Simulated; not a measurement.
Method: DFT PBE, scalar-relativistic, plane waves, PAW.

Settings: cutoff 420 eV, Γ-centred mesh 6×8×6 on the computed 8-atom cell, Gaussian smearing of 0.02 eV; no spin polarisation.

Structure with the computed forces (eV/Å) in the last three columns:

```xyz
8
Lattice="4.1857 0.0000 -0.0945 0.0000 2.7050 0.0000 -0.3747 0.0000 4.8745" Properties=species:S:1:pos:R:3:forces:R:3 pbc="T T T" pressure_GPa=23.67
Mg    2.0015    1.3525    2.1949   -1.7140    0.0000   -0.6600
Si    0.0849    0.0000   -0.0590   -2.4410    0.0000    1.8130
H     3.8070    0.0000    2.5275    3.5190    0.0000   -3.1760
H     1.6252    1.3525    4.7240    1.2050    0.0000    0.8530
O     0.7763    0.0000    1.3943    2.5290    0.0000    2.4240
O     0.7298    1.3525    4.1661   -1.0010    0.0000   -1.3470
O     3.0848    0.0000    3.0998   -2.8000    0.0000    3.8230
O     3.1364    1.3525    0.5850    0.7030    0.0000   -3.7310
```

Stress tensor (GPa, compression positive):

```
28.85  0.00  9.70
 0.00 28.64  0.00
 9.70  0.00 13.50
```

Run time: the PBE single point behind this (8 atoms in its input) took 32 s (wall time) on one thread (processor not recorded). The command was `dft run input.yaml --threads 1 --pin off --max-ram 2560MiB --backend cpu --events-out ev --progress --plain --runs-dir out`. The program was a development build.
